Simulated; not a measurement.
# Density of states of GdB₂

```cif
data_structure
_symmetry_space_group_name_H-M 'P 1'
_symmetry_Int_Tables_number 1
_cell_length_a 3.3150
_cell_length_b 3.3150
_cell_length_c 3.9360
_cell_angle_alpha 90.000
_cell_angle_beta 90.000
_cell_angle_gamma 120.000
_cell_volume 37.46
loop_
_atom_site_label
_atom_site_type_symbol
_atom_site_fract_x
_atom_site_fract_y
_atom_site_fract_z
_atom_site_occupancy
Gd1 Gd 0.00000 0.00000 0.00000 1
B1 B 0.33333 0.66667 0.50000 1
B2 B 0.66667 0.33333 0.50000 1
```

The runs use the primitive cell with vectors (3.315, 0.000, 0.000), (-1.657, 2.871, 0.000), (0.000, 0.000, 3.936) Å, to which the k mesh refers.

The cell is COD entry 1510702, as deposited and not checked against the literature; nothing was relaxed.

Semilocal functionals without a Hubbard term describe localised f shells poorly; where the shell is localised, the real material differs.

The magnetic state is the one reached from the start moments; no search over orders was made, so it needn't be the ground state.

No spin–orbit coupling, which matters for the heavy atoms here.

These are results of DFT, PBE, all-electron LAPW, scalar-relativistic, not measurements.

Settings: a Γ-centred 13×13×9 k mesh, Fermi–Dirac smearing of 0.08 eV, basis error target 0.5 meV/atom, spin-polarised from start moments Gd1 7 μB, ending with a cell moment of 7.20 μB.

States per eV and cell, averaged over 0.6 eV, from -10.6 to 1.8 eV, with energies (bin centres) from the Fermi level; empty bins are left out. The partial columns, the largest 5 alone, are projections on Löwdin-orthogonalised atomic shells (those that the program's projection atoms carry: the occupied ones and, for some elements, an empty d or f shell; other empty shells have no column), summed over atoms of an element and both spins. Weights on diffuse s and p shells depend on that basis and aren't pure angular character.

```csv
E (eV),spin-up,spin-down,Gd 4f,B 2p,Gd 5d,B 2s,Gd 5p
-10.4,0.04,0.02,0.00,0.00,0.00,0.03,0.00
-9.8,0.12,0.09,0.00,0.02,0.01,0.11,0.01
-9.2,0.22,0.16,0.00,0.06,0.03,0.21,0.02
-8.6,0.41,0.36,0.00,0.13,0.11,0.41,0.05
-8.0,0.48,0.53,0.00,0.23,0.23,0.46,0.04
-7.4,0.31,0.35,0.01,0.19,0.14,0.29,0.02
-6.8,0.11,0.14,0.00,0.09,0.04,0.11,0.01
-6.2,0.29,0.19,0.01,0.21,0.08,0.16,0.01
-5.6,0.38,0.38,0.02,0.36,0.11,0.23,0.02
-5.0,0.28,0.29,0.03,0.28,0.09,0.15,0.01
-4.4,0.36,0.24,0.08,0.29,0.09,0.10,0.01
-3.8,2.70,0.31,2.22,0.52,0.12,0.08,0.02
-3.2,9.36,0.45,8.91,0.59,0.16,0.07,0.02
-2.6,0.83,0.73,0.20,0.98,0.25,0.06,0.03
-2.0,1.01,0.75,0.10,1.08,0.43,0.06,0.04
-1.4,1.02,1.12,0.08,1.41,0.50,0.04,0.07
-0.8,0.82,0.52,0.04,0.81,0.43,0.01,0.03
-0.2,0.70,0.88,0.08,0.70,0.73,0.01,0.04
0.4,0.37,0.56,0.12,0.23,0.54,0.00,0.01
1.0,0.14,0.69,0.43,0.12,0.26,0.01,0.00
1.6,0.09,6.28,5.91,0.12,0.25,0.02,0.01
```

(1) Where is the centre of the filled Gd 4f states between -14 eV and the top of the filled states?

Results:

(1) -3.39 eV from the Fermi level.

Cost: the run behind this (3 atoms in its input) needed 83 s of wall time on one thread (processor not recorded). The program was a development build.
